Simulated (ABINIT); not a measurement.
# CoO (Fm-3m) in ABINIT: a series of runs

One crystal, CoO, is run at these levels: PBE, PBEsol; tasks: equation of state.

Program: ABINIT 10.8.3 (patched build). These are calculated values, not measurements. Logs are shortened: lines on timing, memory, paths and dates and some standing lists are left out, and cuts for length are marked. The log counts tension as positive stress, the text compression.

## 1. The structure

The structure is cubic, space group Fm-3m (No. 225). Conventional cell: a = 4.263 Å, b = 4.263 Å, c = 4.263 Å, α = 90.00°, β = 90.00°, γ = 90.00°. Co (site symmetry m-3m) has 6 O at 2.13 Å as nearest neighbours. O (site symmetry m-3m) has 6 Co at 2.13 Å as nearest neighbours.

## 2. Equation of state, PBE, collinear spin, ferromagnetic start

run.abi

```
# Datasets: one volume each
ndtset 7
getwfk -1
scalecart1 3*0.9795861087
scalecart2 3*0.9864848297
scalecart3 3*0.9932883884
scalecart4 3*1.0000000000
scalecart5 3*1.0066227096
scalecart6 3*1.0131594038
scalecart7 3*1.0196128224

# Pseudopotentials
pp_dirpath "./"
pseudos "Co.GGA_PBE-JTH.xml, O.GGA_PBE-JTH.xml"

# Structure
acell 3*1.0
rprim
     0.0000000000     4.0279512346     4.0279512346
     4.0279512346     0.0000000000     4.0279512346
     4.0279512346     4.0279512346     0.0000000000
ntypat 2
znucl 27 8
natom 2
typat 1 2
xred
     0.0000000000     0.0000000000     0.0000000000
     0.5000000000     0.5000000000     0.5000000000

# Plane-wave basis
ecut 26.0
pawecutdg 48.0
pawxcdev 0

# k points
kptopt 1
ngkpt 11 11 11
nshiftk 1
shiftk 0.0 0.0 0.0

# Exchange and correlation
ixc 11

# Bands and occupations
nband 16
occopt 3
tsmear 0.00183747

# Spin
nsppol 2
spinat
     0.0000000000     0.0000000000     2.0000000000
     0.0000000000     0.0000000000     0.0000000000

# SCF cycle
nstep 100
tolvrs 1.0e-9

# Output
iomode 3
prtwf 1
prtden 0
prteig 0
prtebands 0
```

Potentials or basis: JTH PAW PBE v2.0.

On the command line:

```
$ abinit run.abi > log 2>&1
```

run.abo:

```text
.Version 10.8.3 of ABINIT
 DATASET    1 : space group Fm -3 m (#225); Bravais cF (face-center cubic)
================================================================================
 Values of the parameters that define the memory need for DATASET  1.
     intxc =       0    ionmov =       0      iscf =      17    lmnmax =      18
     lnmax =       6     mgfft =      27  mpssoang =       3    mqgrid =    3001
     natom =       2  nloc_mem =       2    nspden =       2   nspinor =       1
    nsppol =       2      nsym =      48    n1xccc =       1    ntypat =       2
    occopt =       3   xclevel =       2
       mpw =         791          nfft =       19683          nkpt =          56
 PAW method is used; the additional fine FFT grid is defined by:
   mgfftf=        36    nfftf =     46656
================================================================================
================================================================================
[... 71 lines left out ...]
 DATASET    7 : space group Fm -3 m (#225); Bravais cF (face-center cubic)
================================================================================
 Values of the parameters that define the memory need for DATASET  7.
     intxc =       0    ionmov =       0      iscf =      17    lmnmax =      18
     lnmax =       6     mgfft =      30  mpssoang =       3    mqgrid =    3001
     natom =       2  nloc_mem =       2    nspden =       2   nspinor =       1
    nsppol =       2      nsym =      48    n1xccc =       1    ntypat =       2
    occopt =       3   xclevel =       2
       mpw =         899          nfft =       27000          nkpt =          56
 PAW method is used; the additional fine FFT grid is defined by:
   mgfftf=        40    nfftf =     64000
================================================================================
================================================================================

--------------------------------------------------------------------------------
------------- Echo of variables that govern the present computation ------------
--------------------------------------------------------------------------------
 -outvars: echo values of preprocessed input variables --------
            acell      1.0000000000E+00  1.0000000000E+00  1.0000000000E+00 Bohr
              amu      5.89332000E+01  1.59994000E+01
             ecut      2.60000000E+01 Hartree
           getwfk          -1
                       outvar_i_n : Printing only first  50 k-points.
              ixc          11
           jdtset        1    2    3    4    5    6    7
                       outvar_i_n : Printing only first  50 k-points.
         kptrlatt       11    0    0      0   11    0      0    0   11
          kptrlen1     6.13810771E+01
          kptrlen2     6.18133524E+01
          kptrlen3     6.22396649E+01
          kptrlen4     6.26602159E+01
          kptrlen5     6.30751963E+01
          kptrlen6     6.34847870E+01
          kptrlen7     6.38891596E+01
            natom           2
            nband          16
           ndtset           7
            ngfft1         27      27      27
            ngfft2         27      27      27
            ngfft3         27      27      27
            ngfft4         30      30      30
            ngfft5         30      30      30
            ngfft6         30      30      30
            ngfft7         30      30      30
          ngfftdg1         36      36      36
          ngfftdg2         36      36      36
          ngfftdg3         36      36      36
          ngfftdg4         36      36      36
          ngfftdg5         36      36      36
          ngfftdg6         36      36      36
          ngfftdg7         40      40      40
             nkpt          56
           nspden           2
           nsppol           2
            nstep         100
             nsym          48
           ntypat           2
                       prtocc : prtvol=0, do not print more k-points.
                       1.000000  1.000000  1.000000  1.000000  1.000000  1.000000
                       1.000000  1.000000  1.000000  1.000000  1.000000  1.000000
                       0.000000  0.000000  0.000000  0.000000
                       1.000000  1.000000  1.000000  1.000000  1.000000  1.000000
                       1.000000  1.000000  1.000000  1.000000  1.000000  1.000000
                       0.000000  0.000000  0.000000  0.000000
                       1.000000  1.000000  1.000000  1.000000  1.000000  1.000000
                       1.000000  1.000000  1.000000  1.000000  1.000000  1.000000
                       0.000000  0.000000  0.000000  0.000000
                       1.000000  1.000000  1.000000  1.000000  1.000000  1.000000
                       1.000000  1.000000  1.000000  1.000000  1.000000  1.000000
                       0.000000  0.000000  0.000000  0.000000
                       1.000000  1.000000  1.000000  1.000000  1.000000  1.000000
                       1.000000  1.000000  1.000000  1.000000  1.000000  1.000000
                       0.000000  0.000000  0.000000  0.000000
                       1.000000  1.000000  1.000000  1.000000  1.000000  1.000000
                       1.000000  1.000000  1.000000  1.000000  1.000000  1.000000
[... 143 lines left out ...]
            rprim2     0.0000000000E+00  3.9735127877E+00  3.9735127877E+00
                       3.9735127877E+00  0.0000000000E+00  3.9735127877E+00
                       3.9735127877E+00  3.9735127877E+00  0.0000000000E+00
            rprim3     0.0000000000E+00  4.0009171904E+00  4.0009171904E+00
                       4.0009171904E+00  0.0000000000E+00  4.0009171904E+00
                       4.0009171904E+00  4.0009171904E+00  0.0000000000E+00
            rprim4     0.0000000000E+00  4.0279512346E+00  4.0279512346E+00
                       4.0279512346E+00  0.0000000000E+00  4.0279512346E+00
                       4.0279512346E+00  4.0279512346E+00  0.0000000000E+00
            rprim5     0.0000000000E+00  4.0546271859E+00  4.0546271859E+00
                       4.0546271859E+00  0.0000000000E+00  4.0546271859E+00
                       4.0546271859E+00  4.0546271859E+00  0.0000000000E+00
            rprim6     0.0000000000E+00  4.0809566714E+00  4.0809566714E+00
                       4.0809566714E+00  0.0000000000E+00  4.0809566714E+00
                       4.0809566714E+00  4.0809566714E+00  0.0000000000E+00
            rprim7     0.0000000000E+00  4.1069507268E+00  4.1069507268E+00
                       4.1069507268E+00  0.0000000000E+00  4.1069507268E+00
                       4.1069507268E+00  4.1069507268E+00  0.0000000000E+00
          spgroup         225
           spinat      0.0000000000E+00  0.0000000000E+00  2.0000000000E+00
                       0.0000000000E+00  0.0000000000E+00  0.0000000000E+00
           tolvrs      1.00000000E-09
           tsmear      1.83747000E-03 Hartree
            typat      1  2
           useylm           1
                       outvars : Printing only first  50 k-points.
           xangst1     0.0000000000E+00  0.0000000000E+00  0.0000000000E+00
                       2.0879877893E+00  2.0879877893E+00  2.0879877893E+00
           xangst2     0.0000000000E+00  0.0000000000E+00  0.0000000000E+00
                       2.1026924131E+00  2.1026924131E+00  2.1026924131E+00
           xangst3     0.0000000000E+00  0.0000000000E+00  0.0000000000E+00
                       2.1171941984E+00  2.1171941984E+00  2.1171941984E+00
           xangst4     0.0000000000E+00  0.0000000000E+00  0.0000000000E+00
                       2.1314999985E+00  2.1314999985E+00  2.1314999985E+00
           xangst5     0.0000000000E+00  0.0000000000E+00  0.0000000000E+00
                       2.1456163040E+00  2.1456163040E+00  2.1456163040E+00
           xangst6     0.0000000000E+00  0.0000000000E+00  0.0000000000E+00
                       2.1595492677E+00  2.1595492677E+00  2.1595492677E+00
           xangst7     0.0000000000E+00  0.0000000000E+00  0.0000000000E+00
                       2.1733047294E+00  2.1733047294E+00  2.1733047294E+00
            xcart1     0.0000000000E+00  0.0000000000E+00  0.0000000000E+00
                       3.9457250759E+00  3.9457250759E+00  3.9457250759E+00
            xcart2     0.0000000000E+00  0.0000000000E+00  0.0000000000E+00
                       3.9735127877E+00  3.9735127877E+00  3.9735127877E+00
            xcart3     0.0000000000E+00  0.0000000000E+00  0.0000000000E+00
                       4.0009171904E+00  4.0009171904E+00  4.0009171904E+00
            xcart4     0.0000000000E+00  0.0000000000E+00  0.0000000000E+00
                       4.0279512346E+00  4.0279512346E+00  4.0279512346E+00
            xcart5     0.0000000000E+00  0.0000000000E+00  0.0000000000E+00
                       4.0546271859E+00  4.0546271859E+00  4.0546271859E+00
            xcart6     0.0000000000E+00  0.0000000000E+00  0.0000000000E+00
                       4.0809566714E+00  4.0809566714E+00  4.0809566714E+00
            xcart7     0.0000000000E+00  0.0000000000E+00  0.0000000000E+00
                       4.1069507268E+00  4.1069507268E+00  4.1069507268E+00
             xred      0.0000000000E+00  0.0000000000E+00  0.0000000000E+00
                       5.0000000000E-01  5.0000000000E-01  5.0000000000E-01
            znucl       27.00000    8.00000

================================================================================

 chkinp: Checking input parameters for consistency, jdtset=   1.

 chkinp: Checking input parameters for consistency, jdtset=   2.
[... 40 lines left out ...]
 getcut: wavevector=  0.0000  0.0000  0.0000  ngfft=  36  36  36
         ecut(hartree)=     48.000   => boxcut(ratio)=   2.06859

--- Pseudopotential description ------------------------------------------------
- pspini: atom type   1  psp file is ./Co.GGA_PBE-JTH.xml
 Pseudopotential format is: paw10
 basis_size (lnmax)=  6 (lmn_size= 18), orbitals=   0   0   1   1   2   2
 Spheres core radius: rc_sph= 2.10903434
 Shapefunction is SIN type: shapef(r)=[sin(pi*r/rshp)/(pi*r/rshp)]**2
 Radius for shape functions =  1.60384542
 Compensation charge density is not taken into account in XC energy/potential

- pspini: atom type   2  psp file is ./O.GGA_PBE-JTH.xml
 Pseudopotential format is: paw10
 basis_size (lnmax)=  4 (lmn_size=  8), orbitals=   0   0   1   1
 Spheres core radius: rc_sph= 1.41465230
 Shapefunction is SIN type: shapef(r)=[sin(pi*r/rshp)/(pi*r/rshp)]**2
 Radius for shape functions =  1.20231231
 Compensation charge density is not taken into account in XC energy/potential

   4.53385745E+02                                ecore*ucvol(ha*bohr**3)
--------------------------------------------------------------------------------

================================================================================

--- !BeginCycle
iteration_state: {dtset: 1, }
solver: {iscf: 17, nstep: 100, nline: 4, wfoptalg: 10, }
tolerances: {tolvrs: 1.00E-09, }
...
[... 1423 lines left out ...]
-Cartesian components of stress tensor (GPa)         [Pressure= -1.1059E+01 GPa]
- sigma(1 1)=  1.10587431E+01  sigma(3 2)=  0.00000000E+00
- sigma(2 2)=  1.10587431E+01  sigma(3 1)=  0.00000000E+00
- sigma(3 3)=  1.10587431E+01  sigma(2 1)=  0.00000000E+00

== END DATASET(S) ==============================================================
================================================================================

 -outvars: echo values of variables after computation  --------
            acell      1.0000000000E+00  1.0000000000E+00  1.0000000000E+00 Bohr
           etotal1    -1.6251704485E+02
           etotal2    -1.6251769994E+02
           etotal3    -1.6251800771E+02
           etotal4    -1.6251800031E+02
           etotal5    -1.6251770072E+02
           etotal6    -1.6251713000E+02
           etotal7    -1.6251628796E+02
            fcart1    -0.0000000000E+00 -0.0000000000E+00 -0.0000000000E+00
                      -0.0000000000E+00 -0.0000000000E+00 -0.0000000000E+00
            fcart2    -0.0000000000E+00 -0.0000000000E+00 -0.0000000000E+00
                      -0.0000000000E+00 -0.0000000000E+00 -0.0000000000E+00
            fcart3    -0.0000000000E+00 -0.0000000000E+00 -0.0000000000E+00
                      -0.0000000000E+00 -0.0000000000E+00 -0.0000000000E+00
            fcart4    -0.0000000000E+00 -0.0000000000E+00 -0.0000000000E+00
                      -0.0000000000E+00 -0.0000000000E+00 -0.0000000000E+00
            fcart5    -0.0000000000E+00 -0.0000000000E+00 -0.0000000000E+00
                      -0.0000000000E+00 -0.0000000000E+00 -0.0000000000E+00
[... 38 lines left out ...]
                       0.0000000000E+00  0.0000000000E+00  0.0000000000E+00
           xangst1     0.0000000000E+00  0.0000000000E+00  0.0000000000E+00
                       2.0879877893E+00  2.0879877893E+00  2.0879877893E+00
           xangst2     0.0000000000E+00  0.0000000000E+00  0.0000000000E+00
                       2.1026924131E+00  2.1026924131E+00  2.1026924131E+00
           xangst3     0.0000000000E+00  0.0000000000E+00  0.0000000000E+00
                       2.1171941984E+00  2.1171941984E+00  2.1171941984E+00
           xangst4     0.0000000000E+00  0.0000000000E+00  0.0000000000E+00
                       2.1314999985E+00  2.1314999985E+00  2.1314999985E+00
           xangst5     0.0000000000E+00  0.0000000000E+00  0.0000000000E+00
                       2.1456163040E+00  2.1456163040E+00  2.1456163040E+00
           xangst6     0.0000000000E+00  0.0000000000E+00  0.0000000000E+00
                       2.1595492677E+00  2.1595492677E+00  2.1595492677E+00
           xangst7     0.0000000000E+00  0.0000000000E+00  0.0000000000E+00
                       2.1733047294E+00  2.1733047294E+00  2.1733047294E+00
             xred      0.0000000000E+00  0.0000000000E+00  0.0000000000E+00
                       5.0000000000E-01  5.0000000000E-01  5.0000000000E-01
 Calculation completed.
```

Run time: 8.7 min. Hardware: 1 thread of Arm Neoverse V1, shared host; peak memory 0.19 GiB.

Results:

| Item | Value |
| --- | --- |
| Equilibrium volume | 9.58 Å³/atom (rough: see the caveat) |
| Bulk modulus | 171 GPa (rough) |

Energy against volume, from the lowest point:
| volume (Å³/atom) | energy (meV/atom) |
| --- | --- |
| 9.103 | 13.10 |
| 9.297 | 4.19 |
| 9.490 | 0.00 |
| 9.684 | 0.10 |
| 9.878 | 4.18 |
| 10.071 | 11.94 |
| 10.265 | 23.40 |

Caveat: pressures at fixed basis lie under the slope of the energies; the fit is doubtful: noisy points or a state that changes with volume.

## 3. Equation of state, PBEsol, collinear spin, ferromagnetic start

run.abi: that of step 2 with these lines changed.

```diff
@@ -13,10 +13,10 @@
 pp_dirpath "./"
-pseudos "Co.GGA_PBE-JTH.xml, O.GGA_PBE-JTH.xml"
+pseudos "Co.upf, O.upf"
 
 # Structure
-acell 3*1.0
+acell 3*1.0 Angstrom
 rprim
-     0.0000000000     4.0279512346     4.0279512346
-     4.0279512346     0.0000000000     4.0279512346
-     4.0279512346     4.0279512346     0.0000000000
+     0.0000000000     2.1315000000     2.1315000000
+     2.1315000000     0.0000000000     2.1315000000
+     2.1315000000     2.1315000000     0.0000000000
 ntypat 2
@@ -30,5 +30,3 @@
 # Plane-wave basis
-ecut 26.0
-pawecutdg 48.0
-pawxcdev 0
+ecut 48.0
 
@@ -41,3 +39,3 @@
 # Exchange and correlation
-ixc 11
+ixc -116133
 
@@ -46,3 +44,3 @@
 occopt 3
-tsmear 0.00183747
+tsmear 0.05 eV
 
@@ -56,3 +54,3 @@
 nstep 100
-tolvrs 1.0e-9
+tolvrs 1.0e-10
```

Potentials or basis: PseudoDojo NC SR PBEsol v0.4.1 standard.

On the command line:

```
$ abinit run.abi > log 2>&1
```

Wall time 13 min (1 thread of Intel Xeon Platinum 8488C (Sapphire Rapids), shared host); peak memory 0.17 GiB.

Results (log left out):

| Item | Value |
| --- | --- |
| Equilibrium volume | 9.08 Å³/atom (rough: see the caveat) |
| Bulk modulus | 187 GPa (rough) |

Energy against volume, from the lowest point:
```tsv
volume (Å³/atom)	energy (meV/atom)
9.103	0.00
9.297	2.98
9.490	10.30
9.684	21.70
9.878	36.90
10.071	55.57
10.265	77.37
```

Caveat: pressures at fixed basis lie under the slope of the energies; the fit is doubtful: noisy points or a state that changes with volume; the minimum lies near or beyond the end of the volumes run.
